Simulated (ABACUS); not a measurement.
## HgF2 under changes of volume

One of the cells (14.169 Å³/atom); the others are scaled copies at fixed shape and fractional positions:

```
Hg F
1.0
     0.00000    2.77000    2.77000
     2.77000    0.00000    2.77000
     2.77000    2.77000    0.00000
Hg F
1 2
Direct
  0.00000 0.00000 0.00000
  0.75000 0.75000 0.75000
  0.25000 0.25000 0.25000
```

```yaml
Program: ABACUS 3.10.1
Functional: PBE
Potentials_or_basis: PseudoDojo NC SR 0.4.1 PBE standard
Cutoff: 1143 eV
Density_cutoff: 4572 eV
Basis: plane waves
k_mesh: 8 × 8 × 8
Occupations: fermi-dirac, width 0.05 eV
Spin: no spin polarisation
```

```csv
volume (Å³/atom),energy over the lowest point (meV/atom),pressure (GPa)
13.319,58.14,13.0
13.603,37.72,10.1
13.886,22.25,7.4
14.169,?,?
14.453,4.09,3.0
14.736,0.48,1.1
15.019,0.00,-0.6
```

Task: What does the run at 14.169 Å³/atom give?

Result: Energy over the lowest point 11.20 meV/atom; pressure 5.1 GPa.

Worked out: A Birch-Murnaghan fit of order 3 (a polynomial in V^(-2/3)) to the other rows has its minimum at 14.92 Å³/atom with B0 = V·E''(V) = 87 GPa and B' = 4.9. It gives 11.22 meV/atom at 14.169 Å³/atom, against the run's 11.20, and -dE/dV = 5.1 GPa, against 5.1.

Energies are extrapolated to zero smearing.

Timing: 7 timed runs behind this (PBE equation of state; inputs of 3 atoms) took 9.6 to 11 s of wall time each (median 10 s), on 4 MPI ranks of Intel Xeon Platinum 8488C (Sapphire Rapids). Launch command: `OMP_NUM_THREADS=1 mpirun -np 4 abacus > log`. The hosts were shared, so the times are rough.
